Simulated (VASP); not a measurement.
PIr2 under changes of volume

One of the cells (14.414 Å³/atom); the others are scaled copies at fixed shape and fractional positions:

```
Ir P
1.0
     0.00000    2.78583    2.78583
     2.78583    0.00000    2.78583
     2.78583    2.78583    0.00000
Ir P
2 1
Direct
  0.75000 0.75000 0.75000
  0.25000 0.25000 0.25000
  0.00000 0.00000 0.00000
```

| Quantity | Value |
| --- | --- |
| Program | VASP 6.6.1 |
| Functional | PBE |
| Potentials or basis | VASP PAW PBE potentials, release 64 (Ir, P) |
| Cutoff | 520 eV |
| k mesh | 8 × 8 × 8 |
| Occupations | fermi-dirac, width 0.05 eV |
| Spin | no spin polarisation |

```csv
volume (Å³/atom),energy over the lowest point (meV/atom),pressure (GPa)
13.283,116.04,32.1
13.566,67.11,23.5
13.848,32.53,15.8
14.414,0.30,2.9
14.696,0.00,-2.5
14.979,?,?
```

Question: What does the run at 14.979 Å³/atom give?

Answer: Energy over the lowest point 8.70 meV/atom; pressure -7.3 GPa.

Worked out: A Birch-Murnaghan fit of order 3 (a polynomial in V^(-2/3)) to the other rows has its minimum at 14.56 Å³/atom with B0 = V·E''(V) = 279 GPa and B' = 4.9. It gives 8.80 meV/atom at 14.979 Å³/atom, against the run's 8.70, and -dE/dV = -7.4 GPa, against -7.3.

Energies are extrapolated to zero smearing.

Cost: 6 timed runs behind this (PBE equation of state; inputs of 3 atoms) took 26 to 31 s of wall time each (median 29 s), on one MPI rank of Intel Xeon Platinum 8559C (Emerald Rapids). Launch command: `mpirun -np 1 vasp_std > vasp.out`. The hosts were shared with other jobs.
